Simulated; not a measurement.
**InSn2Br5 — quadrupolar parameters**

The cell is a computed structure from the Materials Project (it need not be an observed phase), atoms as given.

Space group I4/mcm (No. 140); a = 8.3977, c = 14.6189 Å.

| site | Wyckoff | site symmetry | x | y | z |
| --- | --- | --- | --- | --- | --- |
| In | 4a | 422 | 0.0000 | 0.0000 | 0.2500 |
| Sn | 8h | m.2m | 0.3217 | 0.1783 | 0.0000 |
| Br7 | 16l | ..m | 0.8367 | 0.3367 | 0.3630 |
| Br13 | 4c | 4/m.. | 0.0000 | 0.0000 | 0.0000 |

One atom of each set is listed; the run and its k-mesh use a cell of 16 atoms with edges of 9.42, 9.42, 9.42 Å.

Level of theory: DFT, PBE, plane waves and PAW, scalar-relativistic, 420 eV cutoff, Γ-centred 5×5×5 k-points, Fermi–Dirac smearing 0.02 eV.

C_Q = eQV_zz/h, which is 24.18 MHz for Q = 1 b and V_zz = 10²¹ V/m²; η = (V_xx − V_yy)/V_zz. ν_Q = 3|C_Q|/[2I(2I − 1)].

¹¹⁵In: I = 9/2, Q = 772.0 mb; Br-79: I = 3/2, Q = 308.7 mb. Q values from Pyykkö, Mol. Phys. 116, 1328 (2018).

```tsv
site	atoms	first shell	C_Q (MHz)	η	ν_Q (MHz)
In	2	10 Br at 3.55–3.65 Å	9.54	0.00	0.398
Br7	8	1 Sn at 2.75 Å	121	0.12	60.3
Br13	2	4 Sn at 3.09 Å, 2 In at 3.65 Å	-144	0.00	71.9
```

An axis of threefold or higher order runs through In and Br13, so V_zz lies along it and η is zero. At Br7 V_zz points along its bond to Sn (within 3°).

Sn has no stable isotope with a ground-state quadrupole moment in the table, so these sites are left out.

Without spin–orbit coupling (the program notes it for In and Sn) the gradients can shift by some per cent, and by up to a factor of two, as the program warns.

The run took 94 s of wall time (94 s of CPU time) and 1.1 GiB at its peak, on 1 thread of Arm Neoverse V1 (aarch64; 8 cores open to the job, memory cap 2.5 GiB, no GPU), a shared host with a load of 0.6 a core.
